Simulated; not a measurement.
**Cr2CdS4 (Fd-3m): magnetic orders compared**

One table from this session's results is given with a row withheld; the runs are named, their logs left out.

Method: DFT r²SCAN, scalar-relativistic, plane waves, PAW.

### The structure to begin with

The structure is cubic, space group Fd-3m (No. 227). Conventional cell: a = 10.285 Å, b = 10.285 Å, c = 10.285 Å, α = 90.00°, β = 90.00°, γ = 90.00°. Cr (site symmetry -3m) is surrounded by 6 S at 2.43 Å. Cd (site symmetry -43m) is surrounded by 4 S at 2.50 Å. S (site symmetry 3m) is surrounded by 3 Cr at 2.43 Å and 1 Cd at 2.50 Å.

As a file:

```
Cr Cd S
1.0
     0.00000    5.14243    5.14243
     5.14243    0.00000    5.14243
     5.14243    5.14243    0.00000
Cr Cd S
4 2 8
Cartesian
  6.4280 6.4280 6.4280
  6.4280 3.8568 3.8568
  3.8568 3.8568 6.4280
  3.8568 6.4280 3.8568
  0.0000 0.0000 0.0000
  2.5712 2.5712 2.5712
  4.0127 4.0127 4.0127
  8.8434 6.5839 6.5839
  6.2722 6.2722 4.0127
  6.5839 8.8434 6.5839
  4.0127 6.2722 6.2722
  8.8434 8.8434 8.8434
  6.2722 4.0127 6.2722
  6.5839 6.5839 8.8434
```

An earlier run at r²SCAN left this cell at 19.427 Å³/atom and -0.03 GPa (4×4×4 mesh).

Set-up of the first run:

Input file input.yaml:

```yaml
crystal:
  lattice:
    - [0.0, 5.1424292883, 5.1424292883]
    - [5.1424292883, 0.0, 5.1424292883]
    - [5.1424292883, 5.1424292883, 0.0]
  atoms:
    - { symbol: Cr, position: [0.625, 0.625, 0.625], spin: 3.0 }
    - { symbol: Cr, position: [0.125, 0.625, 0.625], spin: 3.0 }
    - { symbol: Cr, position: [0.625, 0.625, 0.125], spin: 3.0 }
    - { symbol: Cr, position: [0.625, 0.125, 0.625], spin: -3.0 }
    - { symbol: Cd, position: [0.0, 0.0, 0.0] }
    - { symbol: Cd, position: [0.25, 0.25, 0.25] }
    - { symbol: S, position: [0.3901527003, 0.3901527003, 0.3901527003] }
    - { symbol: S, position: [0.4204581008, 0.8598472997, 0.8598472997] }
    - { symbol: S, position: [0.3901527003, 0.3901527003, 0.8295418992] }
    - { symbol: S, position: [0.8598472997, 0.4204581008, 0.8598472997] }
    - { symbol: S, position: [0.8295418992, 0.3901527003, 0.3901527003] }
    - { symbol: S, position: [0.8598472997, 0.8598472997, 0.8598472997] }
    - { symbol: S, position: [0.3901527003, 0.8295418992, 0.3901527003] }
    - { symbol: S, position: [0.8598472997, 0.8598472997, 0.4204581008] }
basis:
  ecutwfc: 500
  ecutrho_ratio: 4
kpoints:
  mp_grid: { grid: [4, 4, 4] }
hamiltonian:
  xc: r2scan
scf:
  occupations: { method: gaussian, width: 0.05 }
  lower_state_search: "off"
output:
  forces: true
  stress: true
  eigenvalues: true
  populations: true
magnetization:
  spin_polarized: true
```

Run with:

```sh
$ dft run input.yaml --threads 4 --pin off --max-ram 10240MiB --backend cpu --events-out ev --progress --plain --runs-dir out
```

Among the steps run: Ferrimagnetic, in the cell as typed; Antiferromagnetic, in the cell as typed; No spin polarisation.

One of the session's tables, all rows but one given; the rest of the session is left out.

| order | above the lowest (meV/atom) | largest moment (μB) | gap on the mesh (eV) |
| --- | --- | --- | --- |
| ferromagnetic | ? | ? | ? |
| ferrimagnetic, in the cell as typed | 10.5 | 2.77 | 1.63 |
| antiferromagnetic, in the cell as typed | 14.0 | 2.73 | 1.67 |
| no spin polarisation | 669.4 | 0.00 | 0.01 |

**Question.** Estimate the row for ferromagnetic.

The run gave: above the lowest (meV/atom): 0.0; largest moment (μB): 2.81; gap on the mesh (eV): 1.33. In the column «above the lowest (meV/atom)» it is the lowest.

The first row is the run of the earlier session that started with parallel moments (-2666.2825 eV/atom).

Caveats from the session: Only these orders were tried, at zero temperature; the one found in experiment may not be among them. Warnings in the runs' records: stability check not made, stress scf threshold loose.

Wall-clock times with 14 atoms in the input, where recorded: r2SCAN single point (3 runs), 20 s to 1.7 min each; r2SCAN relaxation, 1.7 min. They ran on 4 threads of Arm Neoverse N1. The times give a sense of scale, and aren't a controlled comparison. The hosts were shared with other jobs. The program was a development build.
